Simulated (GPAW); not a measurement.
A run of GPAW 26.7.0:

Contents of run.py:

```python
import numpy as np
from ase.calculators.mixing import SumCalculator
from ase.dft.bandgap import bandgap
from ase.io import read, write
from dftd4.ase import DFTD4
from gpaw import GPAW, PW

atoms = read('POSCAR')
atoms.pbc = (True, True, False)

calc = GPAW(mode=PW(600),
            xc='PBE',
            kpts={'size': (3, 3, 1), 'gamma': True},
            occupations={'name': 'fermi-dirac', 'width': 0.05},
            nbands=90,
            convergence={'density': 1e-05, 'energy': 1e-05},
            maxiter=150,
            poissonsolver={'dipolelayer': 'xy'},
            txt='gpaw.txt')
atoms.calc = SumCalculator([calc, DFTD4(method='pbe')])
energy = atoms.get_potential_energy()
forces = atoms.get_forces()
calc.write('gs.gpw')
write('result.traj', atoms)
print(f'Energy: {energy:.6f} eV')
print('Forces (eV/A):')
print(forces.round(4))
print('Fermi level:', round(calc.get_fermi_level(), 4), 'eV')
print(f'Gap: {bandgap(calc)[0]:.4f} eV, direct: {bandgap(calc, direct=True)[0]:.4f} eV')

v = calc.get_electrostatic_potential().mean(axis=(0, 1))
z = np.arange(len(v)) * atoms.cell[2, 2] / len(v)
ef = calc.get_fermi_level()
np.savetxt('planar.dat', np.c_[z, v], fmt='%.4f')
below, above = np.interp([1.5, atoms.cell[2, 2] - 1.5], z, v) - ef
print(f'Work functions: bottom {below:.4f} eV, top {above:.4f} eV')
print('Dipole moment:', *calc.get_dipole_moment().round(5), 'e A')

slab, molecule = atoms[:12], atoms[12:]
molecule.set_initial_magnetic_moments([0.0, 0.0, 0.0])
c1 = GPAW(mode=PW(600),
          xc='PBE',
          kpts={'size': (3, 3, 1), 'gamma': True},
          occupations={'name': 'fermi-dirac', 'width': 0.05},
          nbands=-12,
          convergence={'density': 1e-05, 'energy': 1e-05},
          maxiter=150,
          poissonsolver={'dipolelayer': 'xy'},
          txt='slab.txt')
slab.calc = SumCalculator([c1, DFTD4(method='pbe')])
c2 = GPAW(mode=PW(600),
          xc='PBE',
          kpts={'size': (3, 3, 1), 'gamma': True},
          occupations={'name': 'fermi-dirac', 'width': 0.01},
          nbands=-6,
          convergence={'density': 1e-05, 'energy': 1e-05},
          maxiter=150,
          poissonsolver={'dipolelayer': 'xy'},
          txt='molecule.txt')
molecule.calc = SumCalculator([c2, DFTD4(method='pbe')])
e1, e2 = slab.get_potential_energy(), molecule.get_potential_energy()
print(f'Slab {e1:.6f} eV, molecular layer {e2:.6f} eV, interaction {energy - e1 - e2:.6f} eV')
drho = calc.get_pseudo_density() - c1.get_pseudo_density() - c2.get_pseudo_density()
area = np.linalg.norm(np.cross(*atoms.cell[:2]))
np.savetxt('rearranged.dat', np.c_[np.arange(drho.shape[2]) * atoms.cell[2, 2] / drho.shape[2], drho.mean(axis=(0, 1)) * area], fmt='%.5f')
v1 = c1.get_electrostatic_potential().mean(axis=(0, 1))
print(f'Top work function of the bare slab: {np.interp(atoms.cell[2, 2] - 1.5, z, v1) - c1.get_fermi_level():.4f} eV')
```

File POSCAR:

```
Ti4H2Se8O
1.0
    7.0720036133      0.0000000000      0.0000000000
   -3.5360018066      6.1245347847      0.0000000000
    0.0000000000      0.0000000000     22.6305416000
Se Ti Se O H
4 4 4 1 2
Direct
    0.3333333334      0.1666666667      0.3535045754
    0.3333333334      0.6666666667      0.3535045754
    0.8333333334      0.1666666667      0.3535045754
    0.8333333334      0.6666666667      0.3535045754
    0.0000000000      0.0000000000      0.4212104583
    0.0000000000      0.5000000000      0.4212104583
    0.5000000000      0.0000000000      0.4212104583
    0.5000000000      0.5000000000      0.4212104583
    0.1666666667      0.3333333333      0.4889163413
    0.1666666667      0.8333333333      0.4889163413
    0.6666666667      0.3333333333      0.4889163413
    0.6666666666      0.8333333333      0.4889163413
    0.7621823418      0.9035459249      0.6127755069
    0.6666666666      0.8333333333      0.5781762466
    0.6666666666      0.8333333333      0.6473791860
```

Potentials or basis: GPAW PAW data sets (gpaw-data 1.2.1), pw.

Launch:

```sh
$ OMP_NUM_THREADS=1 python run.py
```

Hardware: 1 thread of Arm Neoverse V2, on a shared host.

Question: Estimate the wall time of this run.

Answer: Wall time 13 min on 1 thread of Arm Neoverse V2 (shared host), peak memory 1.6 GiB. Counts: scf iterations 41, plane waves 32713, bands 90, k points 5.
